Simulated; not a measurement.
## In: the effect of functional

In:

```
In
1.0
    -1.65735    1.65735    2.52222
     1.65735   -1.65735    2.52222
     1.65735    1.65735   -2.52222
In
1
Cartesian
  0.0000 0.0000 0.0000
```

The cell isn't the ideal one: volume scaled by 1.06.

Alike in all runs:

```yaml
Program: an electronic-structure code
Task: single point
Potentials_or_basis: all-electron LAPW, scalar-relativistic
Basis_error_allowed: 0.001 eV/atom
k_mesh: 11 × 11 × 11
Occupations: fermi-dirac, width 0.05 eV
Spin: no spin polarisation
```

```csv
functional,cutoff,pressure (GPa)
LDA,171 eV (chosen from the basis error),-4.3
PBEsol,170 eV (chosen from the basis error),?
r2SCAN,170 eV (chosen from the basis error),-1.9
```

Question: What does the run with functional PBEsol give?

Answer: Pressure -2.9 GPa.

Runs at the PBE level aren't shown here.

Timing: 3 timed runs behind this took 5.3 to 7.5 s of wall time each, on one thread of Intel Xeon Platinum 8488C (Sapphire Rapids). The hosts were shared, so the times are rough. The program was a development build.
